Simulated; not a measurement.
CdSe: all-electron results

```xyz
4
Lattice="4.3461 0.0000 0.0000 -2.1730 3.7638 0.0000 0.0000 0.0000 7.0898" Properties=species:S:1:pos:R:3 pbc="T T T"
Cd    2.1730    1.2546    3.5446
Cd    0.0000    2.5092    7.0895
Se    2.1730    1.2546    6.2100
Se    0.0000    2.5092    2.6651
```

Atoms are numbered in the order listed.

The cell is the one relaxed in the Materials Project (mp-1070), not relaxed further here; entries there can be hypothetical.

All numbers are computed: DFT, r2SCAN, all-electron LAPW, scalar-relativistic; DFT, r2SCAN, PAW with the program's default frozen-core files, scalar-relativistic; DFT, r2SCAN, all-electron PAW with datasets made for the crystal, scalar-relativistic.

For LAPW: a Γ-centred 8×8×5 k mesh, Fermi–Dirac smearing of 0.01 eV, basis error target 1 meV/atom, no spin polarisation. PAW takes a cutoff of 500 eV at this cell (files made with PBE, cores remade for this functional). The crystal-made all-electron datasets (AE datasets) take a cutoff of 340 eV at this cell. The runs share mesh, smearing and spin set-up. Values come from LAPW unless marked.

Spin–orbit coupling is left out, which moves gradients at and beside heavy atoms by some per cent and at worst by a factor of two.

```json
{
  "Pressure at this cell": "-0.23 GPa",
  "Band gap": "1.10 eV, direct at Γ",
  "Volume per atom": "28.99 Å³"
}
```

**Question.** Give the computed value. Bader charges (from the PAW run).

**Answer.** Cd1 +0.83, Se3 -0.83 e.

**Question.** Give the computed value. Löwdin charges (with 0.34 e of the cell spilling out of the atomic basis, so their sizes and signs hang on that basis).

**Answer.** Cd1 1.27, Se3 -1.10 e.

**Question.** Give the computed value. Field gradients Vzz (crystal-made datasets).

**Answer.** Cd1 0.28 (η = 0.00), Se3 0.15 (η = 0.00) in 10²¹ V/m².

Cost: 3 timed runs behind this (inputs of 4 atoms) took 58 s to 2.4 min of wall time each, on one thread of Intel Xeon 6975P-C (Granite Rapids). Launch command: `dft run input.yaml --threads 1 --pin off --max-ram 4096MiB --backend cpu --events-out ev --progress --plain --runs-dir out`. The hosts were shared, and the program was a development build.
